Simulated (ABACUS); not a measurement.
The system is CdTe.

```
CELL_PARAMETERS angstrom
0.00000 3.20500 3.20500
3.20500 0.00000 3.20500
3.20500 3.20500 0.00000
ATOMIC_POSITIONS crystal
Te 0.75000 0.75000 0.75000
Cd 0.00000 0.00000 0.00000
```

| Quantity | Value |
| --- | --- |
| Program | ABACUS 3.10.1 |
| Task | single point |
| Functional | PBE |
| Potentials or basis | PseudoDojo NC SR 0.4.1 PBE standard |
| Cutoff | 1401 eV |
| Density cutoff | 5606 eV |
| Basis | plane waves |
| k mesh | 7 × 7 × 7 |
| Occupations | fermi-dirac, width 0.05 eV |
| Spin | no spin polarisation |

On this cell: largest force zero by symmetry; band gap on the k mesh 0.87 eV, direct.

The same run follows on a disturbed copy (atoms moved at random, drawn with an rms of 0.05 Å):

```
CELL_PARAMETERS angstrom
0.00000 3.20500 3.20500
3.20500 0.00000 3.20500
3.20500 3.20500 0.00000
ATOMIC_POSITIONS crystal
Te 0.74301 0.74107 0.75106
Cd 0.00495 0.00178 0.99239
```

Q: What changes?

A: The energy moves by +7.1 meV/atom; largest force 0.389 eV/Å; band gap on the k mesh 0.83 eV, direct.

Forces in eV/Å, atoms in the order of the input:
```
Te   0.022  0.048  0.386
Cd  -0.022 -0.048 -0.386
```

Caveats: spin-orbit coupling is left out, which moves the levels of the heavy elements.

Of two timed runs behind this (PBE single point; inputs of 2 atoms), the shorter took 12 s of wall time and the longer 1.7 min, on 4 MPI ranks of Intel Xeon 6975P-C (Granite Rapids). Launch command: `OMP_NUM_THREADS=1 mpirun -np 4 abacus > log`. The hosts were shared with other jobs.
